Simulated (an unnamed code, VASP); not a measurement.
CsBr in VASP and in the unnamed code

```
Cs Br
1.0
     0.00000    3.46724    3.46724
     3.46724    0.00000    3.46724
     3.46724    3.46724    0.00000
Cs Br
1 1
Direct
  0.00000 0.00000 0.00000
  0.50000 0.50000 0.50000
```

Alike in both runs: task single point; functional PBEsol; k mesh 6 × 6 × 6; occupations gaussian, width 0.02 eV; no spin polarisation.

|  | VASP | unnamed code |
| --- | --- | --- |
| version | VASP 6.6.1 | unnamed code |
| potentials or method | VASP PAW PBE potentials, release 64 (Cs_sv, Br) | scalar-relativistic, plane waves, PAW |
| plane-wave cutoff (eV) | 520 | 420 |
| valence electrons in the cell | 16 | 16 |

```tsv
	VASP	unnamed code	unnamed code less VASP
gap on the k mesh at the Fermi level (eV)	4.56	4.57	+0.012
least direct gap on the mesh (eV)	4.59	4.61	+0.017
pressure (GPa)	1.9	1.9	-0.06
```

With one functional, cell and mesh, what is left measures potentials, basis and numerics.

Caveats: the PAW data sets were made with another functional, which shifts forces and pressure a little (VASP); spin-orbit coupling is left out, which moves the levels of the heavy elements. A k mesh can miss the band edges.

Cost of the runs:

|  | VASP | unnamed code |
| --- | --- | --- |
| wall time | not given | 4 s |
| run on | 1 core | 1 thread |
| processor | Intel Xeon Platinum 8375C (Ice Lake) | not recorded |
| launch command | `mpirun -np 1 vasp_std > vasp.out` | `dft run input.yaml --threads 1 --pin off --max-ram 1331MiB --backend cpu --events-out ev --progress --plain --runs-dir out` |

Each time is that of a single run on a shared host, so it is rough. A time includes anything else that the run computed. The unnamed code was a development build.
